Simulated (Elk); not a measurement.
TmS: eigenvalues along the path

```
Tm S
1.0
     0.00000    2.70338    2.70338
     2.70338    0.00000    2.70338
     2.70338    2.70338    0.00000
Tm S
1 1
Direct
  0.50000 0.50000 0.50000
  0.00000 0.00000 0.00000
```

Atom numbers follow the list: Tm1, S2.

The cell is the one relaxed in the Materials Project (mp-1766), not relaxed further here; entries there can be hypothetical.

Where the f shell is localised, expect the real compound to differ from this run without U.

Runs of this kind can end on a higher state of the open shell or of the magnetic order, so this needn't be the ground state of the method.

No spin–orbit coupling, which matters for the heavy atoms here.

These are results of Elk 11.2.3 with local patches, DFT, PBE, all-electron APW+lo, Dirac cores, scalar-relativistic bands, not measurements.

The runs use a Γ-centred 9×9×9 k mesh, Fermi–Dirac smearing of 0.0816 eV, R·Kmax = 8 on the mean sphere radius, lmax = 10, spin-polarised from start moments Tm1 up, ending with a cell moment of 1.18 μB; Elk's stock basis has no local orbital for empty d or f shells, so empty levels can lie too high; no run of a second program bears this one out, and levels, gaps and moments can depend on Elk's basis and start.

Path points, in fractions of the reciprocal vectors: Γ (0.000, 0.000, 0.000), X (0.500, 0.000, 0.500), U (0.625, 0.250, 0.625), K (0.375, 0.375, 0.750), L (0.500, 0.500, 0.500), W (0.500, 0.250, 0.750). Levels in eV from the Fermi level, spin up; bands 5 to 23, counted from the lowest band of the run. The gap is zero.

```
# k(1/Å) point b5 b6 b7 b8 b9 b10 b11 b12 b13 b14 b15 b16 b17 b18 b19 b20 b21 b22 b23
0.000 Γ -14.73 -3.12 -3.11 -3.11 -1.82 -1.07 -1.04 -1.02 -0.69 -0.67 -0.64 1.25 1.25 1.25 2.07 2.37 2.38 8.38 16.46
0.166 - -14.64 -3.52 -3.17 -3.16 -1.82 -1.08 -1.05 -1.03 -0.86 -0.76 -0.71 1.07 1.59 1.59 2.25 2.44 3.16 8.74 15.20
0.332 - -14.42 -4.36 -3.30 -3.29 -1.81 -1.11 -1.10 -1.06 -1.04 -0.86 -0.80 0.61 2.44 2.44 2.54 2.63 4.98 9.74 13.53
0.498 - -14.15 -5.08 -3.43 -3.43 -1.81 -1.18 -1.14 -1.12 -1.07 -0.90 -0.84 0.07 2.91 2.97 3.59 3.59 7.00 11.14 11.57
0.664 - -13.96 -5.41 -3.53 -3.52 -1.79 -1.23 -1.16 -1.15 -1.09 -0.91 -0.85 -0.43 3.24 3.47 4.82 4.82 8.36 9.58 11.09
0.830 - -13.89 -5.32 -3.58 -3.57 -1.76 -1.25 -1.18 -1.17 -1.10 -0.90 -0.85 -0.83 3.58 3.88 5.80 5.80 7.27 9.56 10.91
0.996 - -13.90 -5.02 -3.60 -3.59 -1.73 -1.26 -1.19 -1.17 -1.12 -1.11 -0.89 -0.83 3.82 3.84 6.23 6.23 6.58 9.28 11.87
1.162 X -13.92 -4.86 -3.60 -3.60 -1.71 -1.26 -1.22 -1.19 -1.17 -1.11 -0.88 -0.83 3.64 3.92 6.30 6.30 6.56 9.02 13.53
1.299 - -13.88 -4.85 -3.85 -3.66 -1.71 -1.26 -1.25 -1.18 -1.15 -1.11 -0.90 -0.61 3.88 4.16 6.09 6.19 6.53 9.07 13.13
1.436 - -13.78 -4.81 -4.42 -3.83 -1.71 -1.27 -1.26 -1.20 -1.13 -1.11 -0.95 -0.02 4.43 4.83 5.56 5.86 6.53 9.18 12.23
1.573 U -13.64 -5.05 -4.73 -4.05 -1.71 -1.27 -1.26 -1.22 -1.14 -1.11 -0.99 0.82 4.83 4.89 5.35 5.82 6.82 9.36 11.11
1.715 - -13.59 -5.23 -4.66 -4.17 -1.71 -1.27 -1.26 -1.23 -1.14 -1.10 -1.01 1.29 4.05 4.75 5.67 5.99 7.48 9.47 10.74
1.858 - -13.56 -5.34 -4.56 -4.33 -1.72 -1.27 -1.25 -1.24 -1.13 -1.10 -1.02 2.05 3.01 4.64 5.92 6.00 8.53 9.62 10.44
2.000 - -13.56 -5.34 -4.56 -4.34 -1.71 -1.28 -1.26 -1.23 -1.13 -1.10 -1.02 2.05 3.01 4.64 5.93 6.00 8.53 9.62 10.44
2.142 - -13.59 -5.23 -4.66 -4.17 -1.71 -1.28 -1.26 -1.22 -1.13 -1.10 -1.01 1.28 4.05 4.75 5.67 5.99 7.48 9.47 10.74
2.285 K -13.64 -5.05 -4.73 -4.05 -1.71 -1.28 -1.27 -1.21 -1.12 -1.10 -0.99 0.81 4.83 4.89 5.35 5.82 6.82 9.36 11.11
2.439 - -13.51 -5.63 -4.59 -4.27 -1.72 -1.28 -1.27 -1.23 -1.13 -1.10 -1.03 1.99 4.09 4.64 4.71 7.20 7.44 9.64 9.98
2.593 - -13.47 -5.94 -4.40 -4.39 -1.73 -1.27 -1.26 -1.22 -1.12 -1.10 -1.04 3.35 3.38 3.89 4.29 6.89 8.72 9.94 10.06
2.747 - -13.58 -5.90 -4.37 -4.15 -1.75 -1.25 -1.23 -1.22 -1.12 -1.08 -1.04 2.70 3.16 3.76 4.80 5.57 8.47 9.85 10.59
2.901 - -13.83 -5.52 -4.20 -3.85 -1.77 -1.21 -1.19 -1.17 -1.10 -1.06 -1.03 2.17 2.52 3.28 4.13 5.70 6.81 9.72 11.07
3.055 - -14.14 -4.87 -3.90 -3.56 -1.80 -1.17 -1.12 -1.09 -1.08 -1.02 -1.01 1.77 1.98 2.83 3.02 5.05 5.22 10.69 10.96
3.209 - -14.44 -4.09 -3.54 -3.31 -1.81 -1.09 -1.08 -1.06 -0.97 -0.96 -0.89 1.48 1.58 2.10 2.55 3.79 3.83 9.57 13.00
3.363 - -14.65 -3.40 -3.23 -3.16 -1.82 -1.07 -1.04 -1.04 -0.81 -0.79 -0.73 1.31 1.34 1.51 2.30 2.69 2.79 8.70 15.14
3.517 Γ -14.73 -3.12 -3.11 -3.11 -1.82 -1.07 -1.04 -1.02 -0.69 -0.67 -0.64 1.25 1.25 1.25 2.07 2.37 2.38 8.38 16.46
3.685 - -14.64 -3.43 -3.23 -3.22 -1.82 -1.08 -1.04 -1.04 -0.82 -0.79 -0.77 1.35 1.43 1.43 2.51 2.73 2.74 8.75 14.96
3.853 - -14.39 -4.21 -3.52 -3.52 -1.81 -1.10 -1.08 -1.05 -1.02 -0.96 -0.96 1.50 1.89 1.89 3.57 3.66 3.66 9.76 12.98
4.020 - -14.03 -5.12 -3.88 -3.88 -1.79 -1.17 -1.15 -1.13 -1.10 -1.05 -1.03 1.75 2.58 2.58 4.74 4.91 4.91 10.35 12.26
4.188 - -13.64 -5.94 -4.21 -4.20 -1.77 -1.24 -1.22 -1.18 -1.14 -1.09 -1.04 2.20 3.46 3.46 5.40 6.28 6.28 9.72 10.55
4.356 - -13.33 -6.51 -4.42 -4.42 -1.76 -1.27 -1.25 -1.22 -1.15 -1.10 -1.04 2.84 4.40 4.40 5.04 7.40 7.41 9.26 9.27
4.524 L -13.21 -6.72 -4.49 -4.49 -1.75 -1.28 -1.26 -1.23 -1.16 -1.11 -1.04 3.33 4.50 4.93 4.93 7.55 7.55 9.07 9.07
4.661 - -13.24 -6.63 -4.50 -4.47 -1.75 -1.28 -1.26 -1.22 -1.15 -1.10 -1.04 3.22 4.27 4.94 5.12 7.49 7.59 9.02 9.11
4.798 - -13.31 -6.38 -4.51 -4.42 -1.74 -1.28 -1.26 -1.23 -1.15 -1.10 -1.04 2.98 3.70 5.11 5.58 6.94 7.60 9.11 9.37
4.934 - -13.42 -6.01 -4.52 -4.36 -1.73 -1.28 -1.26 -1.23 -1.14 -1.10 -1.04 2.74 3.10 5.40 6.00 6.03 7.68 9.55 9.56
5.071 - -13.52 -5.57 -4.53 -4.35 -1.72 -1.28 -1.26 -1.24 -1.13 -1.10 -1.03 2.56 2.66 5.02 5.86 6.01 8.31 9.62 10.14
5.208 - -13.59 -5.15 -4.54 -4.43 -1.71 -1.28 -1.26 -1.23 -1.12 -1.11 -1.01 2.45 2.46 4.31 5.85 6.19 9.24 9.66 10.58
5.345 W -13.62 -4.91 -4.54 -4.54 -1.71 -1.28 -1.26 -1.22 -1.13 -1.11 -1.00 2.42 2.42 4.02 5.77 6.34 9.67 9.81 10.61
5.491 - -13.66 -4.74 -4.70 -4.31 -1.71 -1.28 -1.26 -1.23 -1.13 -1.11 -0.98 1.21 3.71 3.97 5.77 6.33 7.85 9.90 11.44
5.636 - -13.77 -4.80 -4.30 -4.02 -1.71 -1.27 -1.25 -1.22 -1.13 -1.11 -0.95 0.19 3.88 4.97 5.34 6.32 6.66 9.37 12.32
5.781 - -13.88 -4.85 -3.81 -3.73 -1.71 -1.27 -1.25 -1.20 -1.14 -1.11 -0.90 -0.56 3.77 4.30 5.93 6.30 6.54 9.09 13.13
5.926 X -13.92 -4.86 -3.60 -3.60 -1.71 -1.26 -1.22 -1.19 -1.17 -1.11 -0.88 -0.83 3.64 3.92 6.30 6.30 6.56 9.02 13.53
```

Cost: the Elk run behind this (2 atoms in its input) took 3.8 min of wall time on one thread (processor not recorded).
